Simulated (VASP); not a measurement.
# ZrSi₂: 3 changes to a working input (relaxation of the atoms)

ZrSi₂, P1 (no. 1), 6 atoms in the cell. PBE, relaxation of the atoms; PAW potentials Zr_sv, Si (PBE set).

This input works:

INCAR:
```
PREC = Normal ; ENCUT = 300
EDIFF = 1E-6 ; ISMEAR = 1
SIGMA = 0.1 ; LREAL = False
LASPH = True ; NELM = 100
ALGO = Normal ; LWAVE = False
LCHARG = False ; IBRION = 2
NSW = 150 ; ISIF = 2
EDIFFG = -0.02 ; POTIM = 0.5
KPAR = 8
```

KPOINTS:
```
k-points
0
Gamma
  6 6 6
```

POSCAR:
```
ZrSi2
1.0
    1.8530000000     -7.3675000000      0.0000000000
    1.8530000000      7.3675000000      0.0000000000
    0.0000000000      0.0000000000      3.6720000000
Zr Si
2 4
Direct
    0.1139010000      0.9073580000      0.2533620000
    0.8718850000      0.0877290000      0.7555490000
    0.7435330000      0.2447290000      0.2540060000
    0.2608680000      0.7584670000      0.7574430000
    0.4407020000      0.5401010000      0.2380310000
    0.5691120000      0.4616160000      0.7416090000
```

Commands:
```
cat potpaw_PBE.64/Zr_sv/POTCAR potpaw_PBE.64/Si/POTCAR > POTCAR
mpirun -np 8 vasp_std > vasp.out
```

Change A:

```
- NSW = 150
+ NSW = 3
```

Change B:

```
- IBRION = 2
- POTIM = 0.5
+ IBRION = 3
+ POTIM = 5.0
+ SMASS = 0.4
```

Change C:

```
- IBRION = 2
- POTIM = 0.5
```

How does each of the changed runs end?

## Answer

- A: The run stops at its limit of 3 ionic steps (NSW) before it has reached its goal. Too few ionic steps.
- B: VASP stops with «internal error in: us.F at line: 1398 internal ERROR SETYLM_AUG: -55 -62 33 33 -56 1 -63». Ionic step far too long.
- C: VASP stops with «Fatal error! IBRION=0, but no entry for POTIM on file INCAR. MUST be specified!». No relaxation method typed, so the run becomes molecular dynamics without a time step.

NSW ends the run before it has reached its goal, and VASP stops without an error.
With NSW above 0 IBRION defaults to 0, molecular dynamics, which needs POTIM.

Run times: 4 of the runs behind this (VASP; inputs of 6 atoms; 2 unconverged or failed) lasted 28 s to 21 min of wall time each, on 8 MPI ranks of AMD EPYC 7R13 (Zen 3). Among them: PBE relaxation, 21 min. The hosts were shared with other jobs.
